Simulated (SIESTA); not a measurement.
Te2Pt (Moncheite): equation of state with PBEsol

Te2Pt (Moncheite):

```xyz
3
Lattice="4.0100 0.0000 0.0000 -2.0050 3.4728 0.0000 0.0000 0.0000 5.2010" Properties=species:S:1:pos:R:3 pbc="T T T"
Pt    0.0000    0.0000    0.0000
Te    2.0050    1.1576    3.9007
Te    0.0000    2.3152    1.3002
```

```json
{
 "Program": "SIESTA 5.4.2",
 "Task": "equation of state",
 "Functional": "PBEsol",
 "Potentials or basis": "PseudoDojo 0.4 standard (PBEsol files)",
 "Basis": "DZP (energy shift 0.003 Ry; two zetas on semicore shells)",
 "Grid cutoff": "800 Ry",
 "Energy shift": "0.003 Ry",
 "k mesh": "8 × 8 × 5",
 "Occupations": "fermi-dirac, width 0.05 eV",
 "Spin": "no spin polarisation"
}
```

```yaml
Equilibrium_volume: "25.58 Å³/atom (rough: see the caveat)"
Bulk_modulus_at_fixed_shape_and_positions: 109 GPa (rough)
```

Energy against volume, from the lowest point:
| volume (Å³/atom) | energy (meV/atom) |
| --- | --- |
| 22.694 | 137.21 |
| 23.177 | 91.63 |
| 23.660 | 56.56 |
| 24.143 | 30.54 |
| 24.626 | 13.10 |
| 25.108 | 3.02 |
| 25.591 | 0.00 |

All runs of the series together: 5.3 min on 1 thread of Intel(R) Xeon(R) 6975P-C (Granite Rapids), on a shared host.

Caveat: the minimum lies near or beyond the end of the volumes run; short orbitals over semicore shells can move pressures by several GPa; the cell was scaled at fixed shape and fractional positions, which overstates the stiffness of a crystal with free parameters, most of all of layers and chains; the basis of atomic orbitals isn't converged, which shifts pressures, moduli and gaps. The run has no spin-orbit coupling, so splittings on Pt, Te are missing.
